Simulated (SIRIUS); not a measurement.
# AlP under changes of volume

One of the cells (20.651 Å³/atom); the others are scaled copies at fixed shape and fractional positions:

```
P Al
1.0
     0.00000    2.74355    2.74355
     2.74355    0.00000    2.74355
     2.74355    2.74355    0.00000
P Al
1 1
Direct
  0.75000 0.75000 0.75000
  0.00000 0.00000 0.00000
```

- Program: SIRIUS 7.12.0
- Functional: PBEsol
- Potentials or basis: PseudoDojo 0.4.1 PBEsol standard (scalar relativistic)
- Cutoff: 611 eV
- Density cutoff: 2443 eV
- k mesh: 8 × 8 × 8
- Occupations: fermi-dirac, width 0.05 eV
- Spin: no spin polarisation

```csv
volume (Å³/atom),energy over the lowest point (meV/atom),pressure (GPa),gap on the mesh (eV)
19.031,?,?,?
19.436,14.22,4.9,1.34
19.841,4.59,2.8,1.39
20.651,0.00,-0.8,1.46
21.056,4.12,-2.4,1.50
21.461,11.97,-3.8,1.53
```

Question: What does the run at 19.031 Å³/atom give?

Answer: Energy over the lowest point 29.45 meV/atom; pressure 7.2 GPa; gap on the mesh 1.30 eV.

Worked out: A Birch-Murnaghan fit of order 3 (a polynomial in V^(-2/3)) to the other rows has its minimum at 20.45 Å³/atom with B0 = V·E''(V) = 87 GPa and B' = 4.1. It gives 29.45 meV/atom at 19.031 Å³/atom, against the run's 29.45, and -dE/dV = 7.2 GPa, against 7.2. A straight line through the other rows of the gap, of slope 1.9 eV per unit of ln V, extrapolates to 1.31 eV, against the run's 1.30.

Energies are extrapolated to zero smearing.

A mesh can miss the band edges.

Cost: 6 timed runs behind this (PBEsol single point; inputs of 2 atoms) needed 5.9 to 7.5 s of wall time each (median 6.7 s), on one thread of AMD EPYC 9R45 (Zen 5). The hosts were shared, so the times are rough.
